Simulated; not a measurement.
## Bands of In2Au

```
In Au
1.0
     0.00000    3.25100    3.25100
     3.25100    0.00000    3.25100
     3.25100    3.25100    0.00000
In Au
2 1
Direct
  0.25000 0.25000 0.25000
  0.75000 0.75000 0.75000
  0.00000 0.00000 0.00000
```

Atom numbers follow the list: In1, In2, Au3.

The conventional cell has a = 6.502 Å, b = 6.502 Å, c = 6.502 Å, α = 90.00°, β = 90.00°, γ = 90.00°. In (atom 1) has 4 Au at 2.82 Å as nearest neighbours. Around Au (atom 3) lie 8 In at 2.82 Å.

The geometry is COD entry 9009001, unchecked; take it as a test cell.

Spin–orbit coupling is left out, though it moves levels of the heavy atoms by tenths of an eV or more.

Level of theory: DFT, PBE, all-electron LAPW, scalar-relativistic.

Sampling and basis: a Γ-centred 10×10×10 k mesh, Fermi–Dirac smearing of 0.05 eV, basis error target 0.5 meV/atom, no spin polarisation.

Points in fractions of the reciprocal vectors of this cell: Γ (0, 0, 0), X (0.5, 0, 0.5), U (0.625, 0.25, 0.625), K (0.375, 0.375, 0.75), L (0.5, 0.5, 0.5), W (0.5, 0.25, 0.75). The path joins them by straight lines in the order Γ–X–U–K–Γ–L–W–X; legs that retrace an earlier one aren't tabulated. Energies are in eV from the Fermi level.

(1) Metal or insulator at this level of theory?

(2) Tabulate bands 41 to 46, counted from the lowest band of the run, along the path.

Results:

(1) No gap opens: metallic or semimetallic.

(2) 
```json
{"k (1/Å)": "0.00", "point": "Γ", "band 41": "0.33", "band 42": "3.10", "band 43": "3.10", "band 44": "3.10", "band 45": "3.75", "band 46": "3.75"}
{"k (1/Å)": "0.14", "point": "", "band 41": "0.25", "band 42": "2.24", "band 43": "2.24", "band 44": "2.71", "band 45": "3.40", "band 46": "4.57"}
{"k (1/Å)": "0.28", "point": "", "band 41": "0.09", "band 42": "1.19", "band 43": "1.19", "band 44": "1.34", "band 45": "4.06", "band 46": "4.21"}
{"k (1/Å)": "0.41", "point": "", "band 41": "-0.13", "band 42": "-0.05", "band 43": "0.23", "band 44": "0.23", "band 45": "3.40", "band 46": "5.36"}
{"k (1/Å)": "0.55", "point": "", "band 41": "-1.58", "band 42": "-0.61", "band 43": "-0.61", "band 44": "-0.15", "band 45": "2.93", "band 46": "6.72"}
{"k (1/Å)": "0.69", "point": "", "band 41": "-2.91", "band 42": "-1.29", "band 43": "-1.29", "band 44": "-0.21", "band 45": "2.64", "band 46": "7.71"}
{"k (1/Å)": "0.83", "point": "", "band 41": "-3.92", "band 42": "-1.74", "band 43": "-1.74", "band 44": "-0.24", "band 45": "2.48", "band 46": "8.57"}
{"k (1/Å)": "0.97", "point": "X", "band 41": "-4.28", "band 42": "-1.91", "band 43": "-1.91", "band 44": "-0.25", "band 45": "2.43", "band 46": "9.04"}
{"k (1/Å)": "1.02", "point": "", "band 41": "-4.29", "band 42": "-2.00", "band 43": "-1.89", "band 44": "-0.16", "band 45": "2.47", "band 46": "8.91"}
{"k (1/Å)": "1.06", "point": "", "band 41": "-4.32", "band 42": "-2.22", "band 43": "-1.84", "band 44": "0.05", "band 45": "2.59", "band 46": "8.62"}
{"k (1/Å)": "1.11", "point": "", "band 41": "-4.37", "band 42": "-2.50", "band 43": "-1.76", "band 44": "0.30", "band 45": "2.80", "band 46": "8.25"}
{"k (1/Å)": "1.16", "point": "", "band 41": "-4.45", "band 42": "-2.77", "band 43": "-1.65", "band 44": "0.53", "band 45": "3.10", "band 46": "7.87"}
{"k (1/Å)": "1.21", "point": "", "band 41": "-4.55", "band 42": "-3.02", "band 43": "-1.51", "band 44": "0.74", "band 45": "3.47", "band 46": "7.48"}
{"k (1/Å)": "1.26", "point": "", "band 41": "-4.50", "band 42": "-3.22", "band 43": "-1.34", "band 44": "0.92", "band 45": "3.92", "band 46": "7.06"}
{"k (1/Å)": "1.31", "point": "U", "band 41": "-4.34", "band 42": "-3.37", "band 43": "-1.16", "band 44": "1.07", "band 45": "4.42", "band 46": "6.65"}
{"k (1/Å)": "1.39", "point": "", "band 41": "-4.26", "band 42": "-3.41", "band 43": "-1.22", "band 44": "1.40", "band 45": "4.71", "band 46": "5.78"}
{"k (1/Å)": "1.48", "point": "", "band 41": "-4.21", "band 42": "-3.39", "band 43": "-1.46", "band 44": "2.07", "band 45": "4.80", "band 46": "5.07"}
{"k (1/Å)": "1.56", "point": "", "band 41": "-4.19", "band 42": "-3.35", "band 43": "-1.64", "band 44": "2.91", "band 45": "3.85", "band 46": "5.38"}
{"k (1/Å)": "1.65", "point": "", "band 41": "-4.19", "band 42": "-3.35", "band 43": "-1.64", "band 44": "2.91", "band 45": "3.85", "band 46": "5.38"}
{"k (1/Å)": "1.73", "point": "", "band 41": "-4.21", "band 42": "-3.39", "band 43": "-1.46", "band 44": "2.07", "band 45": "4.80", "band 46": "5.07"}
{"k (1/Å)": "1.82", "point": "", "band 41": "-4.26", "band 42": "-3.41", "band 43": "-1.22", "band 44": "1.40", "band 45": "4.71", "band 46": "5.78"}
{"k (1/Å)": "1.90", "point": "K", "band 41": "-4.34", "band 42": "-3.37", "band 43": "-1.16", "band 44": "1.07", "band 45": "4.42", "band 46": "6.65"}
{"k (1/Å)": "2.05", "point": "", "band 41": "-3.77", "band 42": "-3.53", "band 43": "-0.47", "band 44": "1.49", "band 45": "5.47", "band 46": "5.74"}
{"k (1/Å)": "2.19", "point": "", "band 41": "-3.17", "band 42": "-3.06", "band 43": "0.35", "band 44": "1.93", "band 45": "4.40", "band 46": "4.89"}
{"k (1/Å)": "2.34", "point": "", "band 41": "-2.29", "band 42": "-2.23", "band 43": "1.26", "band 44": "2.45", "band 45": "3.47", "band 46": "4.22"}
{"k (1/Å)": "2.49", "point": "", "band 41": "-1.31", "band 42": "-1.08", "band 43": "2.19", "band 44": "2.71", "band 45": "3.02", "band 46": "3.71"}
{"k (1/Å)": "2.63", "point": "", "band 41": "-0.40", "band 42": "0.34", "band 43": "2.26", "band 44": "3.04", "band 45": "3.36", "band 46": "3.49"}
{"k (1/Å)": "2.78", "point": "", "band 41": "0.19", "band 42": "1.90", "band 43": "2.43", "band 44": "3.16", "band 45": "3.59", "band 46": "3.64"}
{"k (1/Å)": "2.92", "point": "Γ", "band 41": "0.33", "band 42": "3.10", "band 43": "3.10", "band 44": "3.10", "band 45": "3.75", "band 46": "3.75"}
{"k (1/Å)": "3.04", "point": "", "band 41": "0.23", "band 42": "2.19", "band 43": "2.78", "band 44": "2.78", "band 45": "3.78", "band 46": "4.01"}
{"k (1/Å)": "3.16", "point": "", "band 41": "-0.33", "band 42": "1.46", "band 43": "2.29", "band 44": "2.29", "band 45": "3.90", "band 46": "4.24"}
{"k (1/Å)": "3.28", "point": "", "band 41": "-1.42", "band 42": "1.36", "band 43": "1.83", "band 44": "1.83", "band 45": "3.80", "band 46": "4.17"}
{"k (1/Å)": "3.40", "point": "", "band 41": "-2.58", "band 42": "1.43", "band 43": "1.43", "band 44": "1.46", "band 45": "3.48", "band 46": "3.98"}
{"k (1/Å)": "3.52", "point": "", "band 41": "-3.61", "band 42": "1.12", "band 43": "1.12", "band 44": "1.60", "band 45": "3.15", "band 46": "3.80"}
{"k (1/Å)": "3.64", "point": "", "band 41": "-4.39", "band 42": "0.92", "band 43": "0.92", "band 44": "1.72", "band 45": "2.90", "band 46": "3.68"}
{"k (1/Å)": "3.76", "point": "L", "band 41": "-4.70", "band 42": "0.85", "band 43": "0.85", "band 44": "1.78", "band 45": "2.80", "band 46": "3.64"}
{"k (1/Å)": "3.86", "point": "", "band 41": "-4.70", "band 42": "0.21", "band 43": "0.69", "band 44": "2.29", "band 45": "2.58", "band 46": "3.85"}
{"k (1/Å)": "3.96", "point": "", "band 41": "-4.72", "band 42": "-0.74", "band 43": "0.25", "band 44": "2.47", "band 45": "2.77", "band 46": "4.55"}
{"k (1/Å)": "4.05", "point": "", "band 41": "-4.63", "band 42": "-1.65", "band 43": "-0.36", "band 44": "2.60", "band 45": "3.02", "band 46": "5.53"}
{"k (1/Å)": "4.15", "point": "", "band 41": "-4.46", "band 42": "-2.48", "band 43": "-0.98", "band 44": "2.88", "band 45": "3.22", "band 46": "5.91"}
{"k (1/Å)": "4.25", "point": "", "band 41": "-4.24", "band 42": "-3.19", "band 43": "-1.55", "band 44": "3.21", "band 45": "3.41", "band 46": "5.55"}
{"k (1/Å)": "4.35", "point": "", "band 41": "-4.03", "band 42": "-3.71", "band 43": "-1.97", "band 44": "3.52", "band 45": "3.58", "band 46": "5.20"}
{"k (1/Å)": "4.44", "point": "W", "band 41": "-3.93", "band 42": "-3.93", "band 43": "-2.14", "band 44": "3.66", "band 45": "3.66", "band 46": "5.07"}
{"k (1/Å)": "4.51", "point": "", "band 41": "-4.18", "band 42": "-3.65", "band 43": "-2.13", "band 44": "2.90", "band 45": "4.46", "band 46": "4.66"}
{"k (1/Å)": "4.58", "point": "", "band 41": "-4.40", "band 42": "-3.35", "band 43": "-2.11", "band 44": "2.18", "band 45": "4.08", "band 46": "5.28"}
{"k (1/Å)": "4.65", "point": "", "band 41": "-4.50", "band 42": "-3.02", "band 43": "-2.07", "band 44": "1.50", "band 45": "3.55", "band 46": "6.14"}
{"k (1/Å)": "4.72", "point": "", "band 41": "-4.42", "band 42": "-2.68", "band 43": "-2.02", "band 44": "0.89", "band 45": "3.09", "band 46": "7.00"}
{"k (1/Å)": "4.79", "point": "", "band 41": "-4.35", "band 42": "-2.33", "band 43": "-1.96", "band 44": "0.34", "band 45": "2.74", "band 46": "7.86"}
{"k (1/Å)": "4.86", "point": "", "band 41": "-4.30", "band 42": "-2.04", "band 43": "-1.92", "band 44": "-0.07", "band 45": "2.51", "band 46": "8.64"}
{"k (1/Å)": "4.93", "point": "X", "band 41": "-4.28", "band 42": "-1.91", "band 43": "-1.91", "band 44": "-0.25", "band 45": "2.43", "band 46": "9.04"}
```

Timing: the run behind this (3 atoms in its input) needed 67 s of wall time on one thread of Arm Neoverse V2, with a peak memory of 0.61 GiB. Launch command: `dft run input.yaml --threads 1 --pin off --max-ram 4096MiB --backend cpu --events-out ev --progress --plain --runs-dir out`. The host was shared, so the time is rough. The program was a development build.
